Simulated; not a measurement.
# GaP with Zn replacing Ga: Gradients around a point defect

Defect: Zn replacing Ga, cell charge -1, 54 atoms; a supercell of GaP (zinc blende type, F-43m) built from a COD entry, with all atoms left at the host's positions.

Space group F-43m (No. 216); a = 16.3515 Å.

| site | Wyckoff | site symmetry | x | y | z |
| --- | --- | --- | --- | --- | --- |
| Zn | 4a | -43m | 0.0000 | 0.0000 | 0.0000 |
| Ga2 | 48h | ..m | 0.1667 | 0.0000 | 0.1667 |
| Ga5 | 16e | .3m | 0.3333 | 0.8333 | 0.1667 |
| Ga9 | 16e | .3m | 0.6667 | 0.6667 | 0.3333 |
| Ga15 | 24f | 2.mm | 0.5000 | 0.6667 | 0.5000 |
| P28 | 16e | .3m | 0.0833 | 0.9167 | 0.0833 |
| P29 | 24g | 2.mm | 0.2500 | 0.9167 | 0.2500 |
| P33 | 48h | ..m | 0.5833 | 0.7500 | 0.4167 |
| P41 | 16e | .3m | 0.4167 | 0.5833 | 0.4167 |
| P54 | 4c | -43m | 0.7500 | 0.2500 | 0.7500 |

One atom of each set is listed; the run and its k-mesh use a cell of 54 atoms with edges of 11.56, 11.56, 11.56 Å.

Level of theory: DFT, PBE, plane waves and PAW, scalar-relativistic, 420 eV cutoff, Γ-centred 2×2×2 k-points, Fermi–Dirac smearing 0.01 eV, cell charge -1.

Conventions: |V_zz| ≥ |V_yy| ≥ |V_xx|, η = (V_xx − V_yy)/V_zz, C_Q = eQV_zz/h.

Moments used: Q(67Zn) = 122.0 mb; Q(69Ga) = 171.0 mb. A dash for C_Q marks nuclei without such a moment.

Problem. List the sites by distance from the defect with their parameters.

Solution. The run is not spin-polarised.

| site | atoms alike | distance (Å) | V_zz (10²¹ V/m²) | η | C_Q (MHz) |
| --- | --- | --- | --- | --- | --- |
| Zn | 1 | 0.00 | 0.00 | – | 0 |
| P28 | 4 | 2.36 | -3.95 | 0.00 | – |
| Ga2 | 12 | 3.85 | -1.31 | 0.39 | -5.43 |
| P33 | 12 | 4.52 | 0.38 | 0.38 | – |
| Ga15 | 6 | 5.45 | -0.17 | 0.88 | -0.711 |
| P29 | 6 | 5.94 | -0.80 | 0.45 | – |
| Ga5 | 4 | 6.68 | 0.34 | 0.00 | 1.42 |
| Ga9 | 4 | 6.68 | 0.28 | 0.00 | 1.17 |
| P41 | 4 | 7.08 | -0.062 | 0.00 | – |
| P54 | 1 | 7.08 | 0.00 | – | – |

In the pure host every site is cubic and has no gradient, so all of these come from the defect and its images.

The impurity has 4 P at 2.36 Å.

The defect repeats with the cell of 54 atoms, so it feels its images. P29, Ga5, Ga9, P41 and P54 lie about as near to a second image as to the first, so V_zz and η there (zeros too) aren't those beside a lone defect. A uniform background compensates the cell's charge. The neighbours have not yet relaxed around the defect (largest force 0.38 eV/Å), and relaxing can change the values around it severalfold. Where η is near 1 the sign of V_zz means little.

Cost: a run of the calculation behind this (54 atoms in its input) took 34 s (wall time) on 4 threads of Arm Neoverse V2, with a peak memory of 4.6 GiB. Command: `dft run input.yaml --threads 4 --pin off --max-ram 8192MiB --backend cpu --events-out ev --progress --plain --runs-dir out`. The machine was shared, and the program was a development build.
